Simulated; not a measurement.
# ReSe2 (P-1): settings compared, part 2 of 2

Earlier steps stand in the parts before.

### Step 3. Single point, BLYP+D3(BJ), 19.86 Å³/atom (volume scaled by 0.96)

File input.yaml:

```yaml
crystal:
  lattice:
    - [6.5172120276, 0.0, 0.0]
    - [-3.2066124125, 5.8015865951, 0.0]
    - [-1.7097630843, -1.1858255183, 6.3016466247]
  atoms:
    - { symbol: Re, position: [0.2526, 0.6973, 0.5057] }
    - { symbol: Re, position: [0.7474, 0.3027, 0.4943] }
    - { symbol: Re, position: [0.6962, 0.698, 0.5063] }
    - { symbol: Re, position: [0.3038, 0.302, 0.4937] }
    - { symbol: Se, position: [0.0107, 0.8779, 0.2911] }
    - { symbol: Se, position: [0.9893, 0.1221, 0.7089] }
    - { symbol: Se, position: [0.017, 0.638, 0.778] }
    - { symbol: Se, position: [0.983, 0.362, 0.222] }
    - { symbol: Se, position: [0.5125, 0.64, 0.7772] }
    - { symbol: Se, position: [0.4875, 0.36, 0.2228] }
    - { symbol: Se, position: [0.5107, 0.8779, 0.2911] }
    - { symbol: Se, position: [0.4893, 0.1221, 0.7089] }
hamiltonian:
  xc: blyp
  pseudopotentials: { kind: paw }
  dispersion: d3bj
kpoints:
  mp_grid: { grid: [5, 5, 4] }
scf:
  occupations: { method: fermi_dirac, width: 0.05 }
output:
  forces: true
  stress: true
  eigenvalues: true
```

Potentials or basis: built-in PAW.

Command:

```bash
> dft run input.yaml --threads 2 --pin off --max-ram 5120MiB --backend cpu --events-out ev --progress --plain --runs-dir out
```

It took 35 s on 2 threads of Arm Neoverse V2, shared host; peak memory 1.2 GiB.

The run converged. Its results:

* Free energy: -87425.2142 eV
* Pressure: 13.5 GPa
* Largest force: 4.645 eV/Å
* Band gap on the k mesh: 0.76 eV, indirect (least direct gap 0.92 eV)

Caveat: odd divisions of the mesh miss points on the zone boundary, where band edges often lie, so the gap on the mesh can be too wide; spin-orbit coupling is left out, which moves the levels of the heavy elements; the PAW data sets come from PBE, with cores solved anew for the run's functional, which leaves a small shift of forces and pressure; forces of over 1 eV/Å show positions far from the minimum, so gaps and moduli don't describe the material at rest.

### Step 4. Single point, BLYP+D3(BJ), 20.27 Å³/atom (volume scaled by 0.98)

Edit input.yaml of step 3 so:

```diff
@@ -2,5 +2,5 @@
   lattice:
-    - [6.5172120276, 0.0, 0.0]
-    - [-3.2066124125, 5.8015865951, 0.0]
-    - [-1.7097630843, -1.1858255183, 6.3016466247]
+    - [6.5621597378, 0.0, 0.0]
+    - [-3.2287276798, 5.8415988015, 0.0]
+    - [-1.7215549265, -1.1940038838, 6.34510763]
   atoms:
```

Command:

```bash
> dft run input.yaml --threads 2 --pin off --max-ram 5120MiB --backend cpu --events-out ev --progress --plain --runs-dir out
```

It took 35 s on 2 threads of Arm Neoverse V2, shared host; peak memory 1.2 GiB.

Results (log left out):

- Free energy: -87425.5751 eV
- Pressure: 9.8 GPa
- Largest force: 4.049 eV/Å
- Band gap on the k mesh: 0.75 eV, indirect (least direct gap 0.91 eV)

Caveat: odd divisions of the mesh miss points on the zone boundary, where band edges often lie, so the gap on the mesh can be too wide; spin-orbit coupling is left out, which moves the levels of the heavy elements; the PAW data sets come from PBE, with cores solved anew for the run's functional, which leaves a small shift of forces and pressure; forces of over 1 eV/Å show positions far from the minimum, so gaps and moduli don't describe the material at rest.

### Step 5. Single point, BLYP+D3(BJ), 20.68 Å³/atom

Edit input.yaml of step 4 so:

```diff
@@ -2,5 +2,5 @@
   lattice:
-    - [6.5621597378, 0.0, 0.0]
-    - [-3.2287276798, 5.8415988015, 0.0]
-    - [-1.7215549265, -1.1940038838, 6.34510763]
+    - [6.6065, 0.0, 0.0]
+    - [-3.2505440691, 5.881070261, 0.0]
+    - [-1.7331874072, -1.2020717223, 6.3879812794]
   atoms:
```

Command:

```bash
> dft run input.yaml --threads 2 --pin off --max-ram 5120MiB --backend cpu --events-out ev --progress --plain --runs-dir out
```

Run time: 36 s. Hardware: 2 threads of Arm Neoverse V2, shared host; peak memory 1.2 GiB.

The run converged. Its results:

```yaml
Free_energy: -87425.8275 eV
Pressure: 6.5 GPa
Largest_force: 3.500 eV/Å
Band_gap_on_the_k_mesh: 0.74 eV, indirect (least direct gap 0.89 eV)
```

Caveat: odd divisions of the mesh miss points on the zone boundary, where band edges often lie, so the gap on the mesh can be too wide; spin-orbit coupling is left out, which moves the levels of the heavy elements; the PAW data sets come from PBE, with cores solved anew for the run's functional, which leaves a small shift of forces and pressure; forces of over 1 eV/Å show positions far from the minimum, so gaps and moduli don't describe the material at rest.

### Step 6. Single point, BLYP+D3(BJ), 21.10 Å³/atom (volume scaled by 1.02)

Edit input.yaml of step 5 so:

```diff
@@ -2,5 +2,5 @@
   lattice:
-    - [6.6065, 0.0, 0.0]
-    - [-3.2505440691, 5.881070261, 0.0]
-    - [-1.7331874072, -1.2020717223, 6.3879812794]
+    - [6.6502529307, 0.0, 0.0]
+    - [-3.2720714784, 5.9200188812, 0.0]
+    - [-1.744665804, -1.2100326942, 6.4302870241]
   atoms:
```

Potentials or basis: built-in PAW.

Command:

```bash
> dft run input.yaml --threads 2 --pin off --max-ram 5120MiB --backend cpu --events-out ev --progress --plain --runs-dir out
```

It took 37 s on 2 threads of Arm Neoverse V2, shared host; peak memory 1.2 GiB.

It converged, with:

```
Free energy            : -87425.9825 eV
Pressure               : 3.5 GPa
Largest force          : 2.995 eV/Å
Band gap on the k mesh : 0.72 eV, indirect (least direct gap 0.88 eV)
```

Caveat: odd divisions of the mesh miss points on the zone boundary, where band edges often lie, so the gap on the mesh can be too wide; spin-orbit coupling is left out, which moves the levels of the heavy elements; the PAW data sets come from PBE, with cores solved anew for the run's functional, which leaves a small shift of forces and pressure; forces of over 1 eV/Å show positions far from the minimum, so gaps and moduli don't describe the material at rest.

### Step 7. Single point, BLYP+D3(BJ), 21.51 Å³/atom (volume scaled by 1.04)

Edit input.yaml of step 6 so:

```diff
@@ -2,5 +2,5 @@
   lattice:
-    - [6.6502529307, 0.0, 0.0]
-    - [-3.2720714784, 5.9200188812, 0.0]
-    - [-1.744665804, -1.2100326942, 6.4302870241]
+    - [6.6934376013, 0.0, 0.0]
+    - [-3.2933192911, 5.9584616395, 0.0]
+    - [-1.7559951202, -1.2178902695, 6.4720433047]
   atoms:
```

Command:

```bash
> dft run input.yaml --threads 2 --pin off --max-ram 5120MiB --backend cpu --events-out ev --progress --plain --runs-dir out
```

It took 39 s on 2 threads of Arm Neoverse V2, shared host; peak memory 1.3 GiB.

It converged, with:

| Quantity | Value |
| --- | --- |
| Free energy | -87426.0500 eV |
| Pressure | 0.9 GPa |
| Largest force | 2.533 eV/Å |
| Band gap on the k mesh | 0.71 eV, indirect (least direct gap 0.86 eV) |

Caveat: odd divisions of the mesh miss points on the zone boundary, where band edges often lie, so the gap on the mesh can be too wide; spin-orbit coupling is left out, which moves the levels of the heavy elements; the PAW data sets come from PBE, with cores solved anew for the run's functional, which leaves a small shift of forces and pressure; forces of over 1 eV/Å show positions far from the minimum, so gaps and moduli don't describe the material at rest.

### Step 8. Single point, BLYP+D3(BJ), 21.92 Å³/atom (volume scaled by 1.06)

Edit input.yaml of step 7 so:

```diff
@@ -2,5 +2,5 @@
   lattice:
-    - [6.6934376013, 0.0, 0.0]
-    - [-3.2933192911, 5.9584616395, 0.0]
-    - [-1.7559951202, -1.2178902695, 6.4720433047]
+    - [6.7360721113, 0.0, 0.0]
+    - [-3.3142964127, 5.9964146477, 0.0]
+    - [-1.767180104, -1.2256477415, 6.5132676219]
   atoms:
```

Command:

```bash
> dft run input.yaml --threads 2 --pin off --max-ram 5120MiB --backend cpu --events-out ev --progress --plain --runs-dir out
```

Run time: 41 s. Hardware: 2 threads of Arm Neoverse V2, shared host; peak memory 1.3 GiB.

Results (log left out):

```yaml
Free_energy: -87426.0388 eV
Pressure: -1.5 GPa
Largest_force: 2.113 eV/Å
Band_gap_on_the_k_mesh: 0.70 eV, indirect (least direct gap 0.85 eV)
```

Caveat: odd divisions of the mesh miss points on the zone boundary, where band edges often lie, so the gap on the mesh can be too wide; spin-orbit coupling is left out, which moves the levels of the heavy elements; the PAW data sets come from PBE, with cores solved anew for the run's functional, which leaves a small shift of forces and pressure; forces of over 1 eV/Å show positions far from the minimum, so gaps and moduli don't describe the material at rest.

### Step 9. Equation of state, BLYP+D3(BJ)

Potentials or basis: built-in PAW.

No new run: the results of the series are fitted here.

What came out:

* Equilibrium volume: 21.65 Å³/atom
* Bulk modulus at fixed shape and positions: 128 GPa
* Pressure derivative of the bulk modulus: 4.5

Energy against volume, from the lowest point:
```csv
volume (Å³/atom),energy (meV/atom)
19.442,109.77
19.856,69.65
20.269,39.58
20.683,18.54
21.096,5.62
21.510,0.00
21.924,0.93
```

Caveat: the potentials were made for another functional, which shifts forces and pressure; the cell was scaled at fixed shape and fractional positions, which overstates the stiffness of a crystal with free parameters, most of all of layers and chains.

### Step 10. Band structure, BPBE

Edit input.yaml of step 8 so:

```diff
@@ -2,5 +2,5 @@
   lattice:
-    - [6.7360721113, 0.0, 0.0]
-    - [-3.3142964127, 5.9964146477, 0.0]
-    - [-1.767180104, -1.2256477415, 6.5132676219]
+    - [6.6065, 0.0, 0.0]
+    - [-3.2505440691, 5.881070261, 0.0]
+    - [-1.7331874072, -1.2020717223, 6.3879812794]
   atoms:
@@ -19,9 +19,16 @@
 hamiltonian:
-  xc: blyp
+  xc: { exchange: b88, correlation: pbe }
   pseudopotentials: { kind: paw }
-  dispersion: d3bj
 kpoints:
   mp_grid: { grid: [5, 5, 4] }
+  band_path:
+    path:
+      - [[0.0, 0.0, -0.5], [0.0, 0.0, 0.0], [0.0, 0.5, 0.0]]
+      - [[0.0, 0.5, -0.5], [0.0, 0.0, 0.0], [0.5, -0.5, 0.0]]
+      - [[0.5, -0.5, -0.5], [0.0, 0.0, 0.0], [0.5, 0.0, 0.0]]
+      - [[0.5, 0.0, -0.5], [0.0, 0.0, 0.0]]
+    npoints: 10
 scf:
   occupations: { method: fermi_dirac, width: 0.05 }
+  n_extra_bands: 30
 output:
@@ -30 +37,2 @@
   eigenvalues: true
+  fatbands: false
```

Command:

```bash
> dft run input.yaml --threads 2 --pin off --max-ram 5120MiB --backend cpu --events-out ev --progress --plain --runs-dir out
```

Wall time 84 s (2 threads of Arm Neoverse V2, shared host); peak memory 1.3 GiB.

Results (log left out):

* Free energy: -87469.1880 eV
* Pressure: 7.3 GPa
* Largest force: 2.932 eV/Å
* Band gap on the k mesh: 0.72 eV, indirect (least direct gap 0.89 eV)
* Band gap along the path: 0.71 eV, indirect (least direct gap 0.94 eV)

Forces on the atoms (eV/Å):
```
Re  -1.259 -0.942 -0.965
Re   1.259  0.942  0.965
Re   1.547  0.962  0.172
Re  -1.547 -0.962 -0.172
Se   0.142 -0.566  0.411
Se  -0.142  0.566 -0.411
Se  -0.303  0.526 -0.784
Se   0.303 -0.526  0.784
Se   0.621 -0.964  2.699
Se  -0.621  0.964 -2.699
Se  -0.399  1.419 -1.720
Se   0.399 -1.419  1.720
```

Stress tensor (GPa, compression positive):
```
 5.42 -1.19  1.29
-1.19  7.32 -2.63
 1.29 -2.63  9.10
```

Levels at the corners of the path, in eV from the valence-band top:
```csv
point,band 91,band 92,band 93,band 94,band 95,band 96,band 97,band 98
X,-0.76,-0.74,-0.28,-0.19,0.75,1.44,1.45,1.52
Γ,-0.93,-0.34,-0.23,-0.19,1.07,1.43,1.43,1.64
Y,-1.41,-1.05,-0.66,-0.23,1.11,1.12,1.31,1.59
L,-1.38,-0.77,-0.53,-0.40,0.98,1.29,1.34,1.56
Γ,-0.93,-0.34,-0.23,-0.19,1.07,1.43,1.43,1.64
Z,-0.95,-0.86,-0.82,-0.49,0.71,1.14,1.34,1.38
N,-1.40,-0.97,-0.72,-0.34,0.84,1.21,1.30,1.66
Γ,-0.93,-0.34,-0.23,-0.19,1.07,1.43,1.43,1.64
M,-1.22,-1.15,-0.63,-0.20,0.95,1.11,1.21,1.39
R,-0.92,-0.89,-0.50,-0.06,1.12,1.16,1.23,1.40
Γ,-0.93,-0.34,-0.23,-0.19,1.07,1.43,1.43,1.64
```

Caveat: spin-orbit coupling is left out, which moves the levels of the heavy elements; the PAW data sets come from PBE, with cores solved anew for the run's functional, which leaves a small shift of forces and pressure; forces of over 1 eV/Å show positions far from the minimum, so gaps and moduli don't describe the material at rest.
